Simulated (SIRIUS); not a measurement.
A run of SIRIUS 7.10.0 is set up as follows.

Contents of sirius.json:

```json
{
  "control": {
    "processing_unit": "cpu",
    "verbosity": 2,
    "num_bands_to_print": 20,
    "print_forces": true,
    "print_stress": true
  },
  "parameters": {
    "electronic_structure_method": "pseudopotential",
    "xc_functionals": ["XC_GGA_X_PBE", "XC_GGA_C_PBE"],
    "gk_cutoff": 7.7,
    "pw_cutoff": 15.4,
    "ngridk": [9, 9, 9],
    "shiftk": [0, 0, 0],
    "smearing": "fermi_dirac",
    "smearing_width": 0.0018374661,
    "num_bands": 20,
    "num_mag_dims": 0,
    "num_dft_iter": 100,
    "energy_tol": 1e-08,
    "density_tol": 1e-06
  },
  "iterative_solver": {
    "type": "davidson",
    "min_tolerance": 1e-10
  },
  "mixer": {
    "type": "anderson",
    "beta": 0.7,
    "max_history": 8
  },
  "settings": {
    "tol_ne": 1e-10
  },
  "unit_cell": {
    "lattice_vectors": [
      [3.153599553073, 1.820731550884, 11.958968475232],
      [-3.153599553073, 1.820731550884, 11.958968475232],
      [0.0, -3.641463101768, 11.958968475232]
    ],
    "atom_coordinate_units": "lattice",
    "atom_types": ["Ta", "S"],
    "atom_files": {
      "Ta": "Ta.json",
      "S": "S.json"
    },
    "atoms": {
      "Ta": [
        [0.16365, 0.166941, 0.169349]
      ],
      "S": [
        [0.432773, 0.4137, 0.410522],
        [0.579002, 0.569378, 0.59627]
      ]
    }
  }
}
```

Potentials or basis: PseudoDojo 0.4.1 PBE standard (scalar relativistic).

Run with:

```bash
$ upf_to_json Ta.upf
$ upf_to_json S.upf
$ OMP_NUM_THREADS=1 sirius.scf --input=sirius.json --output=out.json --task=0
```

Task: Estimate the pressure.

Result: 2.1 GPa.

Task: What does it give for the band gap on the k mesh?

Result: None (metal or under the smearing width).

Stress tensor (GPa, compression positive):
```
1.20 0.40 0.50
0.40 1.29 1.61
0.50 1.61 3.67
```

Spin-orbit coupling is left out, which matters for the levels of Ta.

Run time: the PBE single point behind this (3 atoms in its input) took 20 min of wall time on one thread of Arm Neoverse V2. The host was shared with other jobs, which can slow a run.
